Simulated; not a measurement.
GaSe: equation of state with PBEsol

The system is GaSe.

```
CELL_PARAMETERS angstrom
1.88709 1.08951 8.70470
-1.88709 1.08951 8.70470
0.00000 -2.17902 8.70470
ATOMIC_POSITIONS crystal
Se 0.57597 0.57597 0.57597
Se 0.75767 0.75767 0.75767
Ga 0.95354 0.95354 0.95354
Ga 0.04681 0.04681 0.04681
```

Measurements of this composition are mostly on another form, of space group No. 187.

| Property | Result |
| --- | --- |
| Program | unnamed code |
| Task | equation of state |
| Functional | PBEsol |
| Potentials or basis | all-electron LAPW, scalar-relativistic |
| Basis error allowed | 0.002 eV/atom |
| k mesh | 8 × 8 × 8 |
| Occupations | fermi-dirac, width 0.05 eV |
| Spin | no spin polarisation |

- Equilibrium volume: 26.57 Å³/atom
- Bulk modulus at fixed shape and positions: 54 GPa
- Pressure derivative of the bulk modulus: 4.5

Energy against volume, from the lowest point:
```tsv
volume (Å³/atom)	energy (meV/atom)
25.235	11.96
25.772	3.83
26.308	0.00
26.845	0.03
27.382	3.50
27.919	10.05
28.456	19.35
```

All runs of the series together: 14 min on 2 threads of Arm Neoverse V1, on a shared host.

Caveat: the cell was scaled at fixed shape and fractional positions, which overstates the stiffness of a crystal with free parameters, most of all of layers and chains.
